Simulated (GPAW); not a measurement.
Crystal: Si.

```xyz
2
Lattice="0.0000 2.7219 2.7219 2.7219 0.0000 2.7219 2.7219 2.7219 0.0000" Properties=species:S:1:pos:R:3 pbc="T T T"
Si    2.7219    2.7219    2.7219
Si    4.0828    4.0828    4.0828
```

Base run:

- Program: GPAW 26.7.0
- Functional: HSE06
- Potentials or basis: GPAW PAW data sets (gpaw-data 1.2.1)
- Cutoff: 450 eV
- Basis: pw
- k mesh: 6 × 6 × 6
- Occupations: fermi-dirac, width 0.05 eV
- Spin: no spin polarisation

Its results: band gap on the k mesh 1.33 eV, indirect (least direct gap 3.33 eV).

Task: The run is repeated on the same cell with these changes: functional from HSE06 to PBE; cutoff from 450 eV to 600 eV; k mesh from 6 × 6 × 6 to 8 × 8 × 8. What comes out?

Result: Band gap on the k mesh 0.62 eV, indirect (least direct gap 2.56 eV).

Several settings changed at once, so the effect can't be laid on one alone.

A k mesh can miss the band edges.

Wall-clock times with 2 atoms in the input: PBE band structure, 23 s on one thread of Arm Neoverse V2; HSE06 single point, 7.6 min on 4 MPI ranks of Arm Neoverse V1. The times give a sense of scale, and aren't a controlled comparison. The hosts were shared, so the times are rough.
